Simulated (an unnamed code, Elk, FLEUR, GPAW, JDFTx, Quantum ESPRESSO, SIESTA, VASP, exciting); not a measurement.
**TePb: 11 runs at one level of theory**

```
Pb Te
1.0
     0.00000    3.23100    3.23100
     3.23100    0.00000    3.23100
     3.23100    3.23100    0.00000
Pb Te
1 1
Direct
  0.00000 0.00000 0.00000
  0.50000 0.50000 0.50000
```

Alike in all runs: task band structure; functional LDA; k mesh 7 × 7 × 7; occupations fermi-dirac, width 0.05 eV; no spin polarisation; no spin-orbit coupling. LDA stands for any of its common fits. Pressure is positive in compression and, in plane waves, holds the error of the finite cutoff, which the unnamed code's Pulay term estimates and takes out. Gaps are the smaller of the mesh's and the band path's.

```
                                                                                   program and potentials  plane-wave cutoff (eV)                                                  notes  band gap (eV)  pressure (GPa)
                                              JDFTx, PseudoDojo-SR-LDA-0.4.1-standard with smoothed tails                    1088                15 valence electrons an atom on average           0.66               -
SIESTA, files PseudoDojo sr-lda-0.4.1-standard, DZP (energy shift 0.003 Ry; two zetas on semicore shells)                       -  atomic basis; 15 valence electrons an atom on average           0.70           -1.27
                                                                                 Elk, all-electron APW+lo                       -                                                      -           0.65               -
                                                                                     unnamed, JTH PAW LDA                    1800                10 valence electrons an atom on average           0.63           -1.75
                          exciting, all-electron LAPW+lo, shipped species files, valence relativity iora*                       -                                                      -           0.65               -
                                                          unnamed, all-electron LAPW, scalar-relativistic                       -                                                      -           0.65           -1.72
                                                                  JDFTx, PseudoDojo-SR-LDA-0.4.1-standard                    1088                15 valence electrons an atom on average           0.66               -
                                                                               FLEUR, all-electron, FLAPW                       -                                                      -           0.65               -
                                                                     VASP, LDA PAW files Pb_d, Te, 520 eV                     520                10 valence electrons an atom on average           0.64           -1.60
                               GPAW, the program's PAW data sets (release 1.2.1) made for this functional                     600                10 valence electrons an atom on average           0.62           -2.02
                                                       Quantum ESPRESSO, PseudoDojo 0.4.1 SR LDA standard                    1088                15 valence electrons an atom on average           0.66           -1.74
```

The band gap spans 0.62 (GPAW, the program's PAW data sets (release 1.2.1) made for this functional) to 0.70 eV (SIESTA, files PseudoDojo sr-lda-0.4.1-standard, DZP (energy shift 0.003 Ry; two zetas on semicore shells)), with all-electron results at 0.65. The pressure spans -2.02 (GPAW, the program's PAW data sets (release 1.2.1) made for this functional) to -1.27 GPa (SIESTA, files PseudoDojo sr-lda-0.4.1-standard, DZP (energy shift 0.003 Ry; two zetas on semicore shells)), with all-electron results at -1.72. Spin-orbit coupling, left out here, moves the band edges of heavy atoms. The paths' points differ, which is worth about 0.01 eV. Rows in atomic bases carry the error of their basis and grid, which can be large.

Differences between rows come from potentials, basis sets and numerical settings, since the functional is the same but for its coding. Runs on potential files found faulty are left out.

Cost: LDA band structure in SIESTA, 33 s on one thread. The hosts were shared, and the unnamed code was a development build. Quantum ESPRESSO was version 7.5.
